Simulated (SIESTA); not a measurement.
**NbRu under changes of volume**

One of the cells (16.139 Å³/atom); the others are scaled copies at fixed shape and fractional positions:

```xyz
2
Lattice="3.1840 0.0000 0.0000 0.0000 3.1840 0.0000 0.0000 0.0000 3.1840" Properties=species:S:1:pos:R:3 pbc="T T T"
Ru    1.5920    1.5920    1.5920
Nb    0.0000    0.0000    0.0000
```

| Property | Result |
| --- | --- |
| Program | SIESTA 5.4.2 |
| Functional | LDA |
| Potentials or basis | PseudoDojo 0.4 standard (LDA files) |
| Basis | DZP (energy shift 0.003 Ry; two zetas on semicore shells) |
| Grid cutoff | 800 Ry |
| Energy shift | 0.003 Ry |
| k mesh | 8 × 8 × 8 |
| Occupations | fermi-dirac, width 0.05 eV |
| Spin | no spin polarisation |

```csv
volume (Å³/atom),energy over the lowest point (meV/atom),pressure (GPa)
15.171,1.05,3.5
15.494,0.00,-2.2
15.817,9.79,-7.2
16.139,29.26,-11.8
16.462,57.38,-15.8
16.785,?,?
17.108,135.74,-22.7
```

What does the run at 16.785 Å³/atom give?

Energy over the lowest point 93.15 meV/atom; pressure -19.4 GPa.

Worked out: A Birch-Murnaghan fit of order 3 (a polynomial in V^(-2/3)) to the other rows has its minimum at 15.36 Å³/atom with B0 = V·E''(V) = 270 GPa and B' = 4.6. It gives 93.15 meV/atom at 16.785 Å³/atom, against the run's 93.15, and -dE/dV = -19.5 GPa, against -19.4.

Energies are extrapolated to zero smearing.

Caveats: the basis of atomic orbitals isn't converged, which shifts pressures, moduli and gaps.

Time and hardware: 7 timed runs behind this (LDA single point; inputs of 2 atoms) took 88 s to 1.8 min of wall time each (median 1.7 min), on one thread of Arm Neoverse V2. Launch command of the longest: `siesta NbRu.fdf > NbRu.out 2>&1`. The hosts were shared with other jobs.
